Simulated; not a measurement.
# Debugging a calculation of AlNi

Someone meant to compute AlNi with PBEsol, plane waves and PAW and wrote this input.

```yaml
crystal:
  lattice:
    - [1.938694, -1.95319015, 0.0]
    - [1.938694, 1.95319015, 0.0]
    - [0.0, 0.0, 3.0994300413]
  atoms:
    - { symbol: Al, position: [0.0, 0.0, 0.0] }
    - { symbol: Ni, position: [1.9387, 0.0, 1.5497] }
basis:
  ecutwfc: 420
kpoints:
  mp_grid: { grid: [8, 8, 6] }
hamiltonian:
  xc: pbesol
scf:
  occupations: { method: gaussian, width: 0.1 }
  max_iter: 61
output:
  forces: true
  stress: true
  eigenvalues: true
```

Command:

```bash
dft run input.yaml --threads 1 --pin off --max-ram 2560MiB --backend cpu --events-out ev --progress --plain --runs-dir out
```

Output, shortened (HF is the Harris–Foulkes energy, dr2 the density residual in eV):

```text
Crystal: 2 atoms, lattice volume = 23.473 Å³
Basis set: ecut = 420 eV, 475 PW (Γ), exchange–correlation on 40×40×48 points (8 copies of the dense FFT grid, shifted against one another)
Bands: 15, of which v1, the nominal top of the filled ones, is band 11 counted from 1 (10 counted from 0)
Symmetry: 1 space group operations
Space group: P1 (ITA 1), of the structure as read, at distance tolerance 2.9e-5 Å
k-points: 196 of 384 (time reversal used)
PAW frozen core: Al, regenerated for the run's functional, and the local potential with it (the file was generated under x = pbe(κ = 0.804, μ = 0.2195), c = pbe(β = 0.0667))
PAW frozen core: Ni, regenerated for the run's functional, and the local potential with it (the file was generated under x = pbe(κ = 0.804, μ = 0.2195), c = pbe(β = 0.0667))
Initial density: superposition of atomic densities, corrected by the library's trained network
SCF iter   1: HF=-6316.783131 eV  Δρ=6.04e-2  dr2=4.41e-1
SCF iter   2: HF=-6316.746560 eV  Δρ=2.98e-2  dr2=1.21e-1
SCF iter   3: HF=-6316.728070 eV  Δρ=7.29e-3  dr2=6.55e-3
SCF iter   4: HF=-6316.726972 eV  Δρ=1.66e-3  dr2=2.93e-4
SCF iter   5: HF=-6316.727028 eV  Δρ=2.92e-4  dr2=1.46e-5
SCF iter   6: HF=-6316.726994 eV  Δρ=8.65e-5  dr2=3.05e-6
SCF iter   7: F=-6316.726992 eV  HF=-6316.726992 eV  Δρ=8.98e-6  dr2=1.80e-8
SCF 1 converged in 7 iterations: F = -6316.726992 eV  dr2 = 1.80e-8
SCF converged after 7 iterations
Free energy (F): -6316.726992 eV
E sigma→0 (E₀):  -6316.723767 eV
Entropy (-TS):   -0.006451 eV (-3.225 meV/atom)
Fermi energy:    13.646036 eV
--- Forces (eV/Å), atoms counted from 1 ---
  atom   1  Al     4.27572158    -4.30572308    25.58799730
  atom   2  Ni    -4.27571055     4.30571218   -25.58824498
--- Stress (GPa, compression-positive) ---
       -6.284285      -3.786230      20.536019
       -3.786230      -6.148895     -20.608269
       20.536036     -20.608284     496.619132
  P = ⅓ Tr σ = 161.3953 GPa (1613.953 kbar)
```

Question: The run finished without an error. What is wrong all the same?

Answer: The fault is Cartesian positions typed as fractional ones. The positions, taken modulo the cell, no longer form the crystal. The cure is fractional positions.

Fix (which also takes the mesh and iteration limit of the reference run):

```diff
 crystal:
   atoms:
-    - { symbol: Ni, position: [1.9387, 0.0, 1.5497] }
+    - { symbol: Ni, position: [0.5, 0.5, 0.5] }
 kpoints:
-  mp_grid: { grid: [8, 8, 6] }
+  mp_grid: { grid: [16, 16, 14] }
 scf:
-  max_iter: 61
```

With the mended input the run converges and gives no gap, a pressure of 0.35 GPa. The faulty run's energy lay 7.05 eV per atom higher.

The mended run took 6.2 s on 1 thread of Intel(R) Xeon(R) 6975P-C (Granite Rapids), on a shared host, peak memory 0.47 GiB.